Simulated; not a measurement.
**LaGaO3: Ga-71 nuclear quadrupole resonance**

Cell: a computed structure from the Materials Project (it need not be an observed phase), atoms as given.

Space group Pnma (No. 62); a = 5.5463, b = 7.8505, c = 5.5942 Å.

| site | Wyckoff | site symmetry | x | y | z |
| --- | --- | --- | --- | --- | --- |
| La | 4c | .m. | 0.4952 | 0.2500 | 0.5081 |
| Ga | 4b | -1 | 0.0000 | 0.5000 | 0.5000 |
| O9 | 8d | 1 | 0.7444 | 0.4555 | 0.7458 |
| O10 | 4c | .m. | 0.4991 | 0.7500 | 0.9187 |

One atom of each set is listed.

The numbers come from a DFT calculation (r2SCAN, plane waves and PAW, scalar-relativistic, 500 eV cutoff, Γ-centred 5×3×5 k-points, Fermi–Dirac smearing 0.02 eV).

Ga-71: I = 3/2, Q = 107.0 mb (year-2017 value). Static lattice, zero field.

Question: At which frequencies do the Ga-71 NQR lines lie?

Answer: For I = 3/2 there is one line, ν = (|C_Q|/2)(1 + η²/3)^½.

```json
{"site": "Ga", "atoms": "4", "V_zz (10²¹ V/m²)": "-0.82", "C_Q (MHz)": "-2.12", "η": "0.14", "line frequencies (MHz)": "1.06"}
```

Question: And for ⁶⁹Ga (I = 3/2, Q = 171.0 mb) on Ga?

Answer: C_Q scales with Q to -3.38 MHz, with lines at 1.70 MHz.

At this cell the r2SCAN pressure is -5 GPa, so with r2SCAN the cell would shrink if it were relaxed. The entry's cell may itself be off.

Timing: the run behind this (20 atoms in its input) took 64 s of wall time on one thread of Intel Xeon 6975P-C (Granite Rapids). Launch command: `dft run input.yaml --threads 1 --pin off --max-ram 2560MiB --backend cpu --events-out ev --progress --plain --runs-dir out`. The host was shared, and the program was a development build.
